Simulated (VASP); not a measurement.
A run of VASP 6.6.1 is set up as follows.

INCAR

```
PREC = Accurate ; ENCUT = 520
EDIFF = 1E-6 ; ISMEAR = 1
SIGMA = 0.1 ; LREAL = F
LASPH = T ; NELM = 100
ALGO = Normal ; ISIF = 2
LWAVE = F ; LCHARG = F
GGA = PS ; ICORELEVEL = 1
KPAR = 8
```

Contents of KPOINTS:

```
Automatic mesh
0
Gamma
  5 5 5
```

POSCAR

```
Te2Pt
1.0
   -6.0150000000      3.4727618690      5.2010000000
    6.0150000000     -3.4727618690      5.2010000000
    6.0150000000     10.4182856080    -15.6030000000
Te Pt
24 12
Direct
    0.4583333333      0.2916666666      0.1666666667
    0.9583333333      0.7916666666      0.1666666667
    0.9583333334      0.2916666666      0.3333333333
    0.4583333333      0.7916666666      0.3333333333
    0.4583333334      0.2916666667      0.5000000000
    0.9583333334      0.7916666667      0.5000000000
    0.9583333334      0.2916666666      0.6666666667
    0.4583333334      0.7916666667      0.6666666667
    0.4583333334      0.2916666667      0.8333333333
    0.9583333334      0.7916666667      0.8333333333
    0.9583333333      0.2916666666      1.0000000000
    0.4583333334      0.7916666667      0.0000000000
    0.5416666667      0.7083333334      0.1666666667
    0.0416666667      0.2083333334      0.1666666667
    0.0416666667      0.7083333334      0.3333333333
    0.5416666666      0.2083333334      0.3333333333
    0.5416666667      0.7083333334      0.5000000000
    0.0416666667      0.2083333334      0.5000000000
    0.0416666667      0.7083333334      0.6666666667
    0.5416666667      0.2083333334      0.6666666667
    0.5416666667      0.7083333334      0.8333333333
    0.0416666666      0.2083333334      0.8333333333
    0.0416666666      0.7083333333      1.0000000000
    0.5416666666      0.2083333334      0.0000000000
    0.0000000000      0.0000000000      0.0000000000
    0.5000000000      0.5000000000      0.0000000000
    0.5000000000      0.0000000000      0.1666666667
    0.0000000000      0.5000000000      0.1666666667
    0.0000000000      0.0000000000      0.3333333333
    0.5000000000      0.5000000000      0.3333333333
    0.5000000000      0.0000000000      0.5000000000
    1.0000000000      0.5000000000      0.5000000000
    0.0000000000      0.0000000000      0.6666666667
    0.5000000000      0.5000000000      0.6666666667
    0.5000000000      0.0000000000      0.8333333333
    0.0000000000      0.5000000000      0.8333333333
```

Potentials or basis: VASP PAW PBE potentials, release 64 (Te, Pt).

Command:

```sh
$ cat potpaw_PBE.64/Te/POTCAR potpaw_PBE.64/Pt/POTCAR > POTCAR
$ mpirun -np 8 vasp_std > vasp.out
```

**Question.** Estimate the pressure.

**Answer.** 4.0 GPa.

**Question.** Estimate the band gap on the k mesh.

**Answer.** None (metal or under the smearing width).

Core levels (eV, on the scale of the bands):
```csv
atom,levels
1 Te,"1s -31608.0, 2s -4835.6, 2p -4339.0, 3s -951.8, 3p -790.4, 3d -546.7, 4s -151.3, 4p -101.3, 4d -28.6"
2 Te,"1s -31608.0, 2s -4835.6, 2p -4339.0, 3s -951.8, 3p -790.4, 3d -546.7, 4s -151.3, 4p -101.3, 4d -28.6"
3 Te,"1s -31608.0, 2s -4835.6, 2p -4339.0, 3s -951.8, 3p -790.4, 3d -546.7, 4s -151.3, 4p -101.3, 4d -28.6"
4 Te,"1s -31608.0, 2s -4835.6, 2p -4339.0, 3s -951.8, 3p -790.4, 3d -546.7, 4s -151.3, 4p -101.3, 4d -28.6"
5 Te,"1s -31608.0, 2s -4835.6, 2p -4339.0, 3s -951.8, 3p -790.4, 3d -546.7, 4s -151.3, 4p -101.3, 4d -28.6"
6 Te,"1s -31608.0, 2s -4835.6, 2p -4339.0, 3s -951.8, 3p -790.4, 3d -546.7, 4s -151.3, 4p -101.3, 4d -28.6"
```

Caveat: the PAW data sets were made with another functional, which shifts forces and pressure a little. Spin-orbit coupling is left out, which matters for the levels of Pt, Te.

Time and hardware: the VASP run behind this (36 atoms in its input) took 30 min (wall time) on 8 MPI ranks of Intel Xeon 6975P-C (Granite Rapids). The host was shared with other jobs.
